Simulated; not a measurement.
Relax this structure to zero stress and force, keeping its symmetry:

```yaml
crystal:
  lattice:
    - [3.49288, 0.00000, 0.00000]
    - [-1.74644, 3.02492, 0.00000]
    - [0.00000, 0.00000, 11.35486]
  atoms:
    - { symbol: In, position: [0.00000, 0.00000, 0.74955] }
    - { symbol: In, position: [0.33333, 0.66667, 0.00844] }
    - { symbol: In, position: [0.33333, 0.66667, 0.49052] }
    - { symbol: Ga, position: [0.00000, 0.00000, 0.24674] }
    - { symbol: N, position: [0.00000, 0.00000, 0.07472] }
    - { symbol: N, position: [0.00000, 0.00000, 0.55810] }
    - { symbol: N, position: [0.33333, 0.66667, 0.29641] }
    - { symbol: N, position: [0.33333, 0.66667, 0.81631] }
```

Theory: DFT r2SCAN, scalar-relativistic, plane waves, PAW.

Settings: cutoff 500 eV, Γ-centred mesh 12×12×4 on the computed 8-atom cell, Gaussian smearing of 0.01 eV; no spin polarisation.

Task: What does it relax to?

Result: The volume decreases by 0.46 Å³/atom to 14.54 Å³/atom, and the energy falls by 6.6 meV/atom. Final structure:
```
In Ga N
1.0
     3.45510    0.00000    0.00000
    -1.72755    2.99221    0.00000
     0.00000    0.00000   11.24860
In Ga N
3 1 4
Cartesian
  0.0000 0.0000 8.4314
  0.0000 1.9948 0.1016
  0.0000 1.9948 5.5104
  0.0000 0.0000 2.7729
  0.0000 0.0000 0.8456
  0.0000 0.0000 6.2731
  0.0000 1.9948 3.3277
  0.0000 1.9948 9.1917
```

Run time: a run of the r2SCAN cell relaxation behind this (8 atoms in its input) took 3.4 min on 2 threads of Arm Neoverse V2, with a peak memory of 0.86 GiB. Launch command: `dft run input.yaml --threads 2 --pin off --max-ram 5120MiB --backend cpu --events-out ev --progress --plain --runs-dir out`. The host was shared with other jobs. The program was a development build.
